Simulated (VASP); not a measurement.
# TlBr (Fm-3m) in VASP: settings compared

Aim: see how the results for TlBr move with the level of theory and the settings. Levels: r2SCAN, LDA. Tasks: electric field gradients.

Program: VASP 6.6.1. These are calculated values, not measurements. Logs are shortened: lines on timing, memory, paths and dates and some standing lists are left out, and cuts for length are marked.

## Step 1: The undisturbed crystal

The structure is cubic, space group Fm-3m (No. 225). Conventional cell: a = 6.684 Å, b = 6.684 Å, c = 6.684 Å, α = 90.00°, β = 90.00°, γ = 90.00°. Tl (site symmetry m-3m) is surrounded by 6 Br at 3.34 Å. Around Br (site symmetry m-3m) lie 6 Tl at 3.34 Å.

The cell comes from a database or a generator and needn't be the stable form of this composition.

## Step 2: Electric field gradients, r2SCAN (volume scaled by 1.06, crystal datasets)

Input file POSCAR:

```
TlBr
1.0
    0.0000000000      3.4075886351      3.4075886351
    3.4075886351      0.0000000000      3.4075886351
    3.4075886351      3.4075886351      0.0000000000
Tl Br
1 1
Direct
    0.0000000000      0.0000000000      0.0000000000
    0.5000000000      0.5000000000      0.5000000000
```

Input file INCAR.step1:

```
SYSTEM = TlBr
ALGO = Normal
EDIFF = 1E-4
ENCUT = 520
GGA = PE
ISMEAR = -1
LASPH = .True.
LCHARG = .False.
LREAL = .False.
LWAVE = .True.
NBANDS = 17
NELM = 100
PREC = Accurate
SIGMA = 0.02
```

Input file INCAR.step2:

```
SYSTEM = TlBr
ALGO = Normal
EDIFF = 1E-8
ENCUT = 520
ISIF = 2
ISMEAR = -1
ISTART = 1
LASPH = .True.
LCHARG = .False.
LEFG = .True.
LMIXTAU = .True.
LREAL = .False.
LWAVE = .False.
METAGGA = R2SCAN
NBANDS = 17
NELM = 100
PREC = Accurate
SIGMA = 0.02
```

Input file KPOINTS:

```
k-points
0
Gamma
  6 6 6
  0 0 0
```

Potentials or basis: VASP PAW PBE potentials, release 64 (Tl_d, Br).

The run is started by

```console
$ cat potpaw_PBE.64/Tl_d/POTCAR potpaw_PBE.64/Br/POTCAR > POTCAR
$ cp INCAR.step1 INCAR
$ mpirun -np 1 vasp_std > vasp.out
$ cp INCAR.step2 INCAR
$ mpirun -np 1 vasp_std > vasp.out
```

OUTCAR:

```text
SYSTEM = TlBr
   EDIFF = 1E-8
   ENCUT = 520
   ISIF = 2
   ISMEAR = -1
   ISTART = 1
   LASPH = .True.
   LREAL = .False.
   METAGGA = R2SCAN
   NELM = 100
   PREC = Accurate

 ion  position               nearest neighbor table
   1  0.000  0.000  0.000-   2 3.41   2 3.41   2 3.41   2 3.41   2 3.41   2 3.41
   2  0.500  0.500  0.500-   1 3.41   1 3.41   1 3.41   1 3.41   1 3.41   1 3.41

  LATTYP: Found a face centered cubic cell.
 ALAT       =     6.8151772702

  Lattice vectors:

 A1 = (   0.0000000000,   3.4075886351,   3.4075886351)
 A2 = (   3.4075886351,   0.0000000000,   3.4075886351)
 A3 = (   3.4075886351,   3.4075886351,   0.0000000000)

Analysis of symmetry for initial positions (statically):
=====================================================================
 Subroutine PRICEL returns:
 Original cell was already a primitive cell.

 Routine SETGRP: Setting up the symmetry group for a
 face centered cubic supercell.

 Subroutine GETGRP returns: Found 48 space group operations
 (whereof 48 operations were pure point group operations)
 out of a pool of 48 trial point group operations.

The static configuration has the point symmetry O_h .

Analysis of symmetry for dynamics (positions and initial velocities):
=====================================================================
 Subroutine PRICEL returns:
 Original cell was already a primitive cell.

 Routine SETGRP: Setting up the symmetry group for a
 face centered cubic supercell.

 Subroutine GETGRP returns: Found 48 space group operations
 (whereof 48 operations were pure point group operations)
 out of a pool of 48 trial point group operations.

The dynamic configuration has the point symmetry O_h .

 Subroutine INISYM returns: Found 48 space group operations
 (whereof 48 operations are pure point group operations),
 and found     1 'primitive' translations

----------------------------------------------------------------------------------------

                                     Primitive cell

  volume of cell :      79.1355

  direct lattice vectors                    reciprocal lattice vectors
     0.000000000  3.407588635  3.407588635    -0.146731326  0.146731326  0.146731326
     3.407588635  0.000000000  3.407588635     0.146731326 -0.146731326  0.146731326
     3.407588635  3.407588635  0.000000000     0.146731326  0.146731326 -0.146731326

  length of vectors
     4.819058063  4.819058063  4.819058063     0.254146112  0.254146112  0.254146112

  position of ions in fractional coordinates (direct lattice)
     0.000000000  0.000000000  0.000000000
     0.500000000  0.500000000  0.500000000

  ion indices of the primitive-cell ions
   primitive index   ion index
                 1           1
                 2           2

----------------------------------------------------------------------------------------

 KPOINTS: k-points

Automatic generation of k-mesh.
 Grid dimensions read from file:
 generate k-points for:    6    6    6

 Generating k-lattice:

  Cartesian coordinates                     Fractional coordinates (reciprocal lattice)
    -0.024455221  0.024455221  0.024455221     0.166666667  0.000000000  0.000000000
     0.024455221 -0.024455221  0.024455221     0.000000000  0.166666667  0.000000000
     0.024455221  0.024455221 -0.024455221     0.000000000  0.000000000  0.166666667

  Length of vectors
     0.042357685  0.042357685  0.042357685

  Shift w.r.t. Gamma in fractional coordinates (k-lattice)
     0.000000000  0.000000000  0.000000000

 Subroutine IBZKPT returns following result:
 ===========================================

 Found     16 irreducible k-points:

 Following reciprocal coordinates:
            Coordinates               Weight
  0.000000  0.000000  0.000000      1.000000
  0.166667  0.000000  0.000000      8.000000
  0.333333  0.000000  0.000000      8.000000
  0.500000  0.000000  0.000000      4.000000
  0.166667  0.166667  0.000000      6.000000
  0.333333  0.166667  0.000000     24.000000
[... 8 lines left out ...]
 -0.333333  0.333333  0.166667     24.000000
 -0.333333  0.500000  0.166667     12.000000
   k-points           NKPTS =     16   k-points in BZ     NKDIM =     16   number of bands    NBANDS=     17
   number of dos      NEDOS =    301   number of ions     NIONS =      2
   total plane-waves  NPLWV =  46656
   dimension x,y,z NGX =    36 NGY =   36 NGZ =   36
   dimension x,y,z NGXF=    72 NGYF=   72 NGZF=   72
   ions per type =               1   1
   NGX,Y,Z   is equivalent  to a cutoff of  12.42, 12.42, 12.42 a.u.
   NGXF,Y,Z  is equivalent  to a cutoff of  24.84, 24.84, 24.84 a.u.
 SYSTEM =  TlBr
   PREC   = accura    normal or accurate (medium, high low for compatibility)
   ISTART =      1    job   : 0-new  1-cont  2-samecut
   ICHARG =      0    charge: 1-file 2-atom 10-const
   ISPIN  =      1    spin polarized calculation?
   LNONCOLLINEAR =      F non collinear calculations
   LSORBIT =      F    spin-orbit coupling
   LASPH  =      T    aspherical Exc in radial PAW
   ENCUT  =  520.0 eV  38.22 Ry    6.18 a.u.   8.96  8.96  8.96*2*pi/ulx,y,z
   NELM   =    100;   NELMIN=  2; NELMDL=  0     # of ELM steps
   EDIFF  = 0.1E-07   stopping-criterion for ELM
   LREAL  =      F    real-space projection
   EDIFFG = 0.1E-06   stopping-criterion for IOM
   NSW    =      0    number of steps for IOM
   IBRION =     -1    ionic relax: 0-MD 1-quasi-New 2-CG
   NFREE  =      0    steps in history (QN), initial steepest desc. (CG)
   ISIF   =      2    stress and relaxation
   ISYM   =      2    0-nonsym 1-usesym 2-fastsym
   POTIM  = 0.5000    time-step for ionic-motion
   TEBEG  =    0.0;   TEEND  =   0.0 temperature during run
   PSTRESS=    0.0 pullay stress
   NELECT =      20.0000    total number of electrons
   NUPDOWN=      -1.0000    fix difference up-down
   EMIN   =  10.00;   EMAX   =-10.00  energy-range for DOS
   EFERMI =   0.00;   METHOD = LEGACY
   ISMEAR =    -1;   SIGMA  =   0.02  broadening in eV -4-tet -1-fermi 0-gaus
   EFERMI_NEDOS =   21; number of points for ismear=-14 and -15
   IALGO  =     38    algorithm
   IMIX   =      4    mixing-type and parameters
     AMIX     =   0.40;   BMIX     =  1.00
     AMIX_MAG =   1.60;   BMIX_MAG =  1.00
  volume/ion in A,a.u.               =      39.57       267.02
  Fermi-wavevector in a.u.,A,eV,Ry     =   1.035049  1.955959 14.576287  1.071327
  Thomas-Fermi vector in A             =   2.169374
   LORBIT       =      0    0 simple, 1 ext, 2 COOP (PROOUT), +10 PAW based schemes
   METAGGA = R2SCAN    functional components
   LHFCALC =     F    Hartree Fock is set to
   AEXX    =    0.0000 exact exchange contribution
   IVDW    =     0    specifies the selected vdW correction
   LEPSILON=     F    determine dielectric tensor
   LRPA    =     F    only Hartree local field effects (RPA)
 non-spin polarized calculation
  energy-cutoff  :      520.00
  volume of cell :       79.14
 maximum number of plane-waves:      2158
   NGX = 17   NGY = 17   NGZ = 17

 number of electron      20.0000005 magnetization

 Free energy of the ion-electron system (eV)
  ---------------------------------------------------
  ext. energy  EPLUGINS =         0.00000000
  ---------------------------------------------------
  free energy    TOTEN  =       -68.36758336 eV

  energy without entropy =      -68.36758336  energy(sigma->0) =      -68.36758336

 E-fermi :   0.8843     XC(G=0):  -8.2472

 val. band max:        0.4508171441   @ k =   0.5000   0.0000   0.0000
 cond. band min:       3.1592340678   @ k =   0.5000   0.0000   0.0000
 fundamental gap:      2.7084169238
 Fermi energy:         0.8843302643

 k-point     1 :       0.0000    0.0000    0.0000
  band No.  band energies     occupation
      1     -13.5059      2.00000
      2      -9.7697      2.00000
      3      -9.7697      2.00000
      4      -9.7697      2.00000
      5      -9.7518      2.00000
      6      -9.7518      2.00000
[... 9 lines left out ...]
     16       9.1977      0.00000
     17       9.1977      0.00000

 k-point     2 :       0.1667    0.0000    0.0000
  band No.  band energies     occupation
      1     -13.4752      2.00000
      2      -9.7693      2.00000
      3      -9.7673      2.00000
      4      -9.7672      2.00000
      5      -9.7545      2.00000
      6      -9.7545      2.00000
[... 9 lines left out ...]
     16       9.6675      0.00000
     17      10.8521      0.00000

 k-point     3 :       0.3333    0.0000    0.0000
  band No.  band energies     occupation
      1     -13.4124      2.00000
      2      -9.7741      2.00000
      3      -9.7741      2.00000
      4      -9.7692      2.00000
      5      -9.7481      2.00000
      6      -9.7481      2.00000
[... 9 lines left out ...]
     16      10.8201      0.00000
     17      12.4416      0.00000

 k-point     4 :       0.5000    0.0000    0.0000
  band No.  band energies     occupation
      1     -13.3803      2.00000
      2      -9.7795      2.00000
      3      -9.7795      2.00000
      4      -9.7694      2.00000
      5      -9.7429      2.00000
      6      -9.7429      2.00000
[... 9 lines left out ...]
     16      12.1442      0.00000
     17      12.1442      0.00000
[... 183 lines left out ...]
      1     -13.3954      2.00000
      2      -9.7704      2.00000
      3      -9.7616      2.00000
      4      -9.7522      2.00000
      5      -9.7469      2.00000
      6      -9.7214      2.00000
[... 9 lines left out ...]
     16      11.9950      0.00000
     17      12.2167      0.00000

 k-point    15 :      -0.3333    0.3333    0.1667
  band No.  band energies     occupation
      1     -13.3815      2.00000
      2      -9.7661      2.00000
      3      -9.7610      2.00000
      4      -9.7576      2.00000
      5      -9.7417      2.00000
      6      -9.7079      2.00000
[... 9 lines left out ...]
     16      12.8099      0.00000
     17      12.9518      0.00000

 k-point    16 :      -0.3333    0.5000    0.1667
  band No.  band energies     occupation
      1     -13.3856      2.00000
      2      -9.7723      2.00000
      3      -9.7515      2.00000
      4      -9.7501      2.00000
      5      -9.7382      2.00000
      6      -9.6859      2.00000
[... 9 lines left out ...]
     16      12.3857      0.00000
     17      13.8663      0.00000

------------------------ aborting loop because EDIFF is reached ----------------------------------------

  FORCE on cell =-STRESS in cart. coord.  units (eV):
  Direction    XX          YY          ZZ          XY          YZ          ZX
  --------------------------------------------------------------------------------------
  -------------------------------------------------------------------------------------
  Total       -0.4984469     -0.4984469     -0.4984469      0.0000000      0.0000000      0.0000000
  in kB      -10.0915522    -10.0915522    -10.0915522      0.0000000      0.0000000      0.0000000
  external PRESSURE =     -10.0915522 kB  Pullay stress =       0.0000000 kB

 VOLUME and BASIS-vectors are now :
 -----------------------------------------------------------------------------
  energy-cutoff  :      520.00
  volume of cell :       79.14
      direct lattice vectors                 reciprocal lattice vectors
     0.000000000  3.407588635  3.407588635    -0.146731326  0.146731326  0.146731326
     3.407588635  0.000000000  3.407588635     0.146731326 -0.146731326  0.146731326
     3.407588635  3.407588635  0.000000000     0.146731326  0.146731326 -0.146731326

 POSITION                                       TOTAL-FORCE (eV/Angst)
 -----------------------------------------------------------------------------------
      0.00000      0.00000      0.00000         0.000000      0.000000     -0.000000
      3.40759      3.40759      3.40759         0.000000      0.000000      0.000000
 -----------------------------------------------------------------------------------
    total drift:                                0.000000      0.000000      0.000000

  FREE ENERGIE OF THE ION-ELECTRON SYSTEM (eV)
  ---------------------------------------------------
  free  energy   TOTEN  =       -68.3675833570 eV

  energy  without entropy=      -68.3675833570  energy(sigma->0) =      -68.36758336

 Electric field gradients (V/A^2)
---------------------------------------------------------------------
 ion       V_xx      V_yy      V_zz      V_xy      V_xz      V_yz
---------------------------------------------------------------------
   1      -0.000    -0.000     0.000    -0.000    -0.000    -0.000
   2      -0.000    -0.000    -0.000     0.000     0.000     0.000
---------------------------------------------------------------------

 Electric field gradients after diagonalization (V/A^2)
 (convention: |V_zz| > |V_xx| > |V_yy|)
----------------------------------------------------------------------
 ion       V_xx      V_yy      V_zz     asymmetry (V_yy - V_xx)/ V_zz
----------------------------------------------------------------------
   1       0.000     0.000    -0.000       0.000
   2      -0.000    -0.000     0.000       0.000
----------------------------------------------------------------------

           NMR quadrupolar parameters

 Cq : quadrupolar parameter    Cq=e*Q*V_zz/h
 eta: asymmetry parameters     (V_yy - V_xx)/ V_zz
 Q  : nuclear electric quadrupole moment in mb (millibarn)
----------------------------------------------------------------------
 ion       Cq(MHz)       eta       Q (mb)
----------------------------------------------------------------------
   1      -0.000       0.000       1.000
   2       0.000       0.000       1.000
----------------------------------------------------------------------
```

Wall time 48 s (1 thread of Intel Xeon 6975P-C (Granite Rapids), shared host); peak memory 0.22 GiB.

Results:

```yaml
Free_energy: -68.3676 eV
Pressure: -1.0 GPa
Band_gap_on_the_k_mesh: 2.71 eV, direct
```

Levels at points of the mesh, in eV from the valence-band top:
```csv
k point,band 6,band 7,band 8,band 9,band 10,band 11,band 12,band 13,band 14,band 15
"(0.00, 0.00, 0.00)",-10.20,-3.99,-1.41,-1.41,-1.41,6.57,6.57,6.57,8.72,8.75
"(0.50, 0.00, 0.00)",-10.19,-4.85,-1.29,-1.29,0.00,2.71,4.71,4.71,9.21,11.21
"(0.50, 0.50, 0.00)",-10.12,-3.71,-2.61,-1.87,-1.87,5.50,6.29,6.29,6.37,11.14
```

Electric field gradients, principal values (V/Å²):
```csv
atom,Vxx,Vyy,Vzz
1 Tl,0.000,0.000,0.000
2 Br,0.000,0.000,0.000
```

Caveat: the PAW data sets were made with another functional, which shifts forces and pressure a little; spin-orbit coupling is left out, which as a rule narrows the gap of such compounds by several tenths of an eV. A k mesh can miss the band edges.

## Step 3: Electric field gradients, LDA (functional lda, volume scaled by 0.96, PAW files)

Input file INCAR:

```
ALGO = Fast ; EDIFF = 1E-8
ENCUT = 520 ; ISIF = 2
ISMEAR = -1 ; LASPH = True
LCHARG = False ; LEFG = True
LREAL = False ; LWAVE = False
NBANDS = 17 ; NELM = 100
PREC = Accurate ; SIGMA = 0.02
```

Input file KPOINTS:

```
k-points
0
Gamma
  6 6 6
```

Input file POSCAR:

```
TlBr
1.0
    0.0000000000      3.2968735000      3.2968735000
    3.2968735000      0.0000000000      3.2968735000
    3.2968735000      3.2968735000      0.0000000000
Tl Br
1 1
Direct
    0.0000000000      0.0000000000      0.0000000000
    0.5000000000      0.5000000000      0.5000000000
```

Potentials or basis: VASP PAW LDA potentials, release 64 (Tl_d, Br).

The run is started by

```console
$ cat potpaw_LDA.64/Tl_d/POTCAR potpaw_LDA.64/Br/POTCAR > POTCAR
$ mpirun -np 1 vasp_std > vasp.out
```

OUTCAR:

```text
EDIFF = 1E-8
   ENCUT = 520
   ISIF = 2
   ISMEAR = -1
   LASPH = True
   LREAL = False
   NELM = 100
   PREC = Accurate

 ion  position               nearest neighbor table
   1  0.000  0.000  0.000-   2 3.30   2 3.30   2 3.30   2 3.30   2 3.30   2 3.30
   2  0.500  0.500  0.500-   1 3.30   1 3.30   1 3.30   1 3.30   1 3.30   1 3.30

  LATTYP: Found a face centered cubic cell.
 ALAT       =     6.5937470000

  Lattice vectors:

 A1 = (   0.0000000000,   3.2968735000,   3.2968735000)
 A2 = (   3.2968735000,   0.0000000000,   3.2968735000)
 A3 = (   3.2968735000,   3.2968735000,   0.0000000000)

[... 521 lines left out ...]
  free  energy   TOTEN  =        -6.4888509118 eV

  energy  without entropy=       -6.4888509117  energy(sigma->0) =       -6.48885091

 Electric field gradients (V/A^2)
---------------------------------------------------------------------
 ion       V_xx      V_yy      V_zz      V_xy      V_xz      V_yz
---------------------------------------------------------------------
   1       0.000     0.000     0.000    -0.001    -0.001    -0.001
   2      -0.000    -0.000    -0.000     0.001     0.001     0.001
---------------------------------------------------------------------

 Electric field gradients after diagonalization (V/A^2)
 (convention: |V_zz| > |V_xx| > |V_yy|)
----------------------------------------------------------------------
 ion       V_xx      V_yy      V_zz     asymmetry (V_yy - V_xx)/ V_zz
----------------------------------------------------------------------
   1       0.001     0.001    -0.002       0.000
   2      -0.001    -0.001     0.001       0.000
----------------------------------------------------------------------

           NMR quadrupolar parameters

 Cq : quadrupolar parameter    Cq=e*Q*V_zz/h
 eta: asymmetry parameters     (V_yy - V_xx)/ V_zz
 Q  : nuclear electric quadrupole moment in mb (millibarn)
----------------------------------------------------------------------
 ion       Cq(MHz)       eta       Q (mb)
----------------------------------------------------------------------
   1      -0.000       0.000       1.000
   2       0.000       0.000       1.000
----------------------------------------------------------------------
```

stdout:

```text
POSCAR found type information on POSCAR TlBr
 POSCAR found :  2 types and       2 ions
 scaLAPACK will be used
 LDA part: xc-table for (Slater(with rela. corr.)+CA(PZ))
 , standard interpolation
 POSCAR, INCAR and KPOINTS ok, starting setup
 FFT: planning ... GRIDC
 FFT: planning ... GRID_SOFT
 FFT: planning ... GRID
 WAVECAR not read
 entering main loop
ion   1

ion   2
```

Run time: 27 s. Hardware: 1 thread of Intel Xeon Platinum 8259CL at 2.50GHz (Skylake/Cascade Lake), shared host; peak memory 0.17 GiB.

Results:

* Free energy: -6.4889 eV
* Pressure: -1.7 GPa
* Band gap on the k mesh: 1.79 eV, direct

Levels at points of the mesh, in eV from the valence-band top:
```tsv
k point	band 7	band 8	band 9	band 10	band 11	band 12	band 13	band 14
(0.00, 0.00, 0.00)	-4.39	-1.80	-1.80	-1.80	6.08	6.08	6.08	7.87
(0.50, 0.00, 0.00)	-5.46	-1.62	-1.62	0.00	1.79	3.89	3.89	8.63
(0.50, 0.50, 0.00)	-4.07	-3.31	-2.39	-2.39	5.08	5.47	5.84	5.84
```

Electric field gradients, principal values (V/Å²):
| atom | Vxx | Vyy | Vzz |
| --- | --- | --- | --- |
| 1 Tl | 0.001 | 0.001 | -0.002 |
| 2 Br | -0.001 | -0.001 | 0.001 |

Caveat: spin-orbit coupling is left out, which as a rule narrows the gap of such compounds by several tenths of an eV. A k mesh can miss the band edges.
